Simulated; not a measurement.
**LaBi: equation of state with PBEsol**

**Experimental background.**

“Tuning the electronic and the crystalline structure of LaBi by pressure”, 2016, arxiv:1607.03560 reports, for a powder of LaBi: bulk modulus 52 ± 1 GPa.

The system is LaBi.

```xyz
2
Lattice="0.0000 3.2825 3.2825 3.2825 0.0000 3.2825 3.2825 3.2825 0.0000" Properties=species:S:1:pos:R:3 pbc="T T T"
Bi    3.2825    3.2825    3.2825
La    0.0000    0.0000    0.0000
```

```json
{
  "Program": "unnamed code",
  "Task": "equation of state",
  "Functional": "PBEsol",
  "Potentials or basis": "built-in PAW earlier set",
  "Cutoff": "600 eV",
  "Density cutoff": "2400 eV",
  "k mesh": "7 × 7 × 7",
  "Occupations": "fermi-dirac, width 0.05 eV",
  "Spin": "no spin polarisation"
}
```

```json
{"Equilibrium volume": "35.28 Å³/atom", "Bulk modulus": "53 GPa", "Pressure derivative of the bulk modulus": "4.3"}
```

Energy against volume, from the lowest point:
```tsv
volume (Å³/atom)	energy (meV/atom)
33.246	21.54
33.954	8.84
34.661	1.84
35.368	0.00
36.076	2.78
36.783	9.73
37.490	20.40
```

All runs of the series together: 18 s on 2 threads of Arm Neoverse V1 (shared host).

Against the measured bulk modulus of LaBi, 52 GPa (powder; “Tuning the electronic and the crystalline structure of LaBi by pressure”, 2016, arxiv:1607.03560), the calculated 53 GPa is off by +1.6 %. The fit is for a static lattice scaled at fixed shape and fixed fractional positions.
